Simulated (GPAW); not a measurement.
Input of a GPAW 26.7.0 run:

The input run.py:

```python
from ase.dft.bandgap import bandgap
from ase.io import read, write
from ase.units import GPa
from gpaw import GPAW, PW

atoms = read('POSCAR')

calc = GPAW(mode=PW(450),
            xc='PBE',
            kpts={'size': (7, 7, 7), 'gamma': True},
            occupations={'name': 'fermi-dirac', 'width': 0.05},
            nbands=27,
            maxiter=120,
            txt='gpaw.txt')
atoms.calc = calc
energy = atoms.get_potential_energy()
forces = atoms.get_forces()
stress = atoms.get_stress()
calc.write('gs.gpw')
write('result.traj', atoms)
print(f'Energy: {energy:.6f} eV')
print('Forces (eV/A):')
print(forces.round(4))
print('Stress (GPa):', (stress / GPa).round(3))
print('Fermi level:', round(calc.get_fermi_level(), 4), 'eV')
print(f'Gap: {bandgap(calc)[0]:.4f} eV, direct: {bandgap(calc, direct=True)[0]:.4f} eV')
```

Contents of POSCAR:

```
TiPt
1.0
    3.1920000000      0.0000000000      0.0000000000
    0.0000000000      3.1920000000      0.0000000000
    0.0000000000      0.0000000000      3.1920000000
Pt Ti
1 1
Direct
    0.0000000000      0.0000000000      0.0000000000
    0.5000000000      0.5000000000      0.5000000000
```

Potentials or basis: GPAW PAW data sets (gpaw-data 1.2.1), pw.

Launch:

```sh
$ OMP_NUM_THREADS=1 python run.py
```

(1) Predict the band gap on the k mesh.

(2) What does it give for the pressure?

Answers

(1) none (metal or under the smearing width).

(2) -2.3 GPa.

Caveat: the cutoff is short for stress and forces, so pressures can be off by a GPa or more.

Cost: a run of the PBE single point behind this (2 atoms in its input) needed 8.9 s of wall time on one thread of Arm Neoverse V1. The host was shared with other jobs.
